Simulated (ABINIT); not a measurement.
Set up this calculation in ABINIT 10.8.3 (patched build), as the native input.

| Quantity | Value |
| --- | --- |
| Task | equation of state |
| Functional | PBEsol |
| Potentials or basis | PseudoDojo NC SR PBEsol v0.4.1 standard |
| Cutoff | 1143 eV |
| k mesh | 8 × 8 × 8 |
| Occupations | fermi-dirac, width 0.05 eV |
| Spin | no spin polarisation |

Crystal: TaRu.

```
CELL_PARAMETERS angstrom
3.18700 0.00000 0.00000
0.00000 3.18700 0.00000
0.00000 0.00000 3.18700
ATOMIC_POSITIONS crystal
Ta 0.50000 0.50000 0.50000
Ru 0.00000 0.00000 0.00000
```

One way to write it, as run:

run.abi

```
# Datasets: one volume each
ndtset 7
getwfk -1
scalecart1 3*0.9795861087
scalecart2 3*0.9864848297
scalecart3 3*0.9932883884
scalecart4 3*1.0000000000
scalecart5 3*1.0066227096
scalecart6 3*1.0131594038
scalecart7 3*1.0196128224

# Pseudopotentials
pp_dirpath "./"
pseudos "Ta.upf, Ru.upf"

# Structure
acell 3*1.0 Angstrom
rprim
     3.1870000000     0.0000000000     0.0000000000
     0.0000000000     3.1870000000     0.0000000000
     0.0000000000     0.0000000000     3.1870000000
ntypat 2
znucl 73 44
natom 2
typat 1 2
xred
     0.5000000000     0.5000000000     0.5000000000
     0.0000000000     0.0000000000     0.0000000000

# Plane-wave basis
ecut 42.0

# k points
kptopt 1
ngkpt 8 8 8
nshiftk 1
shiftk 0.0 0.0 0.0

# Exchange and correlation
ixc -116133

# Bands and occupations
nband 19
occopt 3
tsmear 0.00183747

# SCF cycle
nstep 100
tolvrs 1.0e-10

# Output
iomode 3
prtwf 1
prtden 0
prteig 0
prtebands 0
enunit 1
```

Potentials or basis: PseudoDojo NC SR PBEsol v0.4.1 standard.

Run with:

```bash
$ abinit run.abi > log 2>&1
```

It gave:

The equilibrium volume is 15.51 Å³/atom. The bulk modulus is 271 GPa and the pressure derivative of the bulk modulus is 4.4.

Caveat: pressures at fixed basis lie under the slope of the energies.

Wall time 4 min on 1 thread of Intel(R) Xeon(R) 6975P-C (Granite Rapids), with other jobs on the host, peak memory 0.12 GiB.
